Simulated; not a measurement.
A plane-wave DFT run (scalar-relativistic PAW potentials unless the input names others): input and command.

```yaml
crystal:
  lattice:
    - [0.00455885, 1.21569202, 1.21569202]
    - [1.21569202, 0.00455885, 1.21569202]
    - [1.22025086, 1.22025086, 0.0]
  atoms:
    - { symbol: Zr, position: [0.0, 0.0, 0.0] }
    - { symbol: "N", position: [0.5, 0.5, 0.5] }
basis:
  ecutwfc: 420
kpoints:
  mp_grid: { grid: [22, 22, 22] }
hamiltonian:
  xc: pbe
scf:
  occupations: { method: gaussian, width: 0.15 }
  max_iter: 50
output:
  forces: true
  eigenvalues: true
  stress: true
```

```bash
dft run input.yaml --threads 1 --pin off --max-ram 2560MiB --backend cpu --events-out ev --progress --plain --runs-dir out
```

Abridged log:
```
Pseudopotentials: kind: paw
Pseudopotential: Zr, paw, valence charge 12, recommended cutoff 420 eV (normal)
Pseudopotential: N, paw, valence charge 5, recommended cutoff 420 eV (normal)
Functional definition: PBE
Crystal: 2 atoms, lattice volume = 3.593 Å³
Basis set: ecut = 420 eV, 65 PW (Γ), exchange–correlation on 24×24×24 points (8 copies of the dense FFT grid, shifted against one another)
Bands: 13, of which v1, the nominal top of the filled ones, is band 9 counted from 1 (8 counted from 0)
Symmetry: 8 space group operations
Space group: Immm (ITA 71), of the structure as read, at distance tolerance 1.5e-5 Å
k-points: 1530 of 10648
Initial density: superposition of atomic densities (neutral atoms: chi_scale 0, normalization atom), corrected by the library's trained network
Initial wavefunctions: pseudopotential atomic-orbital guess
Functional: x = pbe(κ = 0.804, μ = 0.21951497), c = pbe(β = 0.06672455)
SCF iter   1: F=—  HF=-4335.743497 eV  |F-HF|=—  |Δ(HF+E_count)|=         —  Δρ=1.65e0  dr2=2.67e1  ethr=1.77e-3  ⟨swp⟩=5.6  Hψ=295333  notcnv=0  defer=943
automatic band count: the SCF goes on with 17 bands, as 13 were too few: the levels above may hold too much charge
SCF iter   2: F=—  HF=-4342.513908 eV  |F-HF|=—  |Δ(HF+E_count)|=    6.77e0  Δρ=7.12e-1  dr2=4.50e0  ethr=1.77e-3  ⟨swp⟩=5.2  Hψ=84760  notcnv=0  defer=4184
SCF iter   3: F=—  HF=-4347.982678 eV  |F-HF|=—  |Δ(HF+E_count)|=    5.47e0  Δρ=7.28e-2  dr2=5.21e-2  ethr=1.77e-3  ⟨swp⟩=4.8  Hψ=70792  notcnv=0  defer=4150
SCF iter   4: F=—  HF=-4348.031096 eV  |F-HF|=—  |Δ(HF+E_count)|=   4.84e-2  Δρ=1.89e-2  dr2=2.88e-3  ethr=3.07e-4  ⟨swp⟩=3.0  Hψ=49806  notcnv=0  defer=4123
SCF iter   5: F=—  HF=-4348.033748 eV  |F-HF|=—  |Δ(HF+E_count)|=   2.65e-3  Δρ=2.61e-3  dr2=8.67e-5  ethr=1.69e-5  ⟨swp⟩=2.4  Hψ=36610  notcnv=0  defer=4122
SCF iter   6: F=—  HF=-4348.033719 eV  |F-HF|=—  |Δ(HF+E_count)|=   2.92e-5  Δρ=1.72e-4  dr2=3.21e-7  ethr=5.10e-7  ⟨swp⟩=2.6  Hψ=37131  notcnv=0  defer=4122
SCF iter   7: F=-4348.033719 eV  HF=-4348.033719 eV  |F-HF|=3.50e-9  |Δ(HF+E_count)|=   1.10e-7  Δρ=2.01e-5  dr2=5.39e-9  ethr=5.88e-10  ⟨swp⟩=13.0  Hψ=165682  notcnv=0
SCF 1 converged in 7 iterations: F = -4348.033719 eV  dr2 = 5.39e-9
SCF converged after 7 iterations
Free energy (F): -4348.033719 eV
Harris-Foulkes:  -4348.033719 eV  (|F-HF|=3.50e-9)
Internal energy: -4348.031253 eV  (E = F + TS)
E sigma→0 (E₀):  -4348.032486 eV
Entropy (-TS):   -0.002466 eV (-1.233 meV/atom)
Fermi energy:    113.282847 eV
--- Forces (eV/Å), atoms counted from 1 ---
  atom   1  Zr     0.00000000     0.00000000     0.00000000
  atom   2  N      0.00000000     0.00000000     0.00000000
--- Stress (GPa, compression-positive) ---
    16954.580749       3.360419       0.000000
        3.360419   16954.580749       0.000000
        0.000000       0.000000   16952.917869
  P = ⅓ Tr σ = 16954.0265 GPa (169540.265 kbar)
```

The run was meant for a cell not far from equilibrium. Find the fault.

The fault is a lattice far too small (lattice vectors times 0.529). Setting it back cures it. The run converged all the same, with an energy at zero smearing 111.6 eV/atom above the reference's, pressure 16954.03 GPa, largest force 0.000 eV/Å, no gap on the mesh, so convergence alone doesn't show that an input is right. A reference run of the cell with lattice vectors 0.0086 2.2973 2.2973; 2.2973 0.0086 2.2973; 2.3059 2.3059 0.0000 Å and the atoms in their places converged with pressure 0.02 GPa, largest force 0.000 eV/Å, no gap on the mesh.

The run took 13 s on 1 thread of AMD EPYC 7R13 Processor (Zen 3), with other jobs on the host, peak memory 0.51 GiB.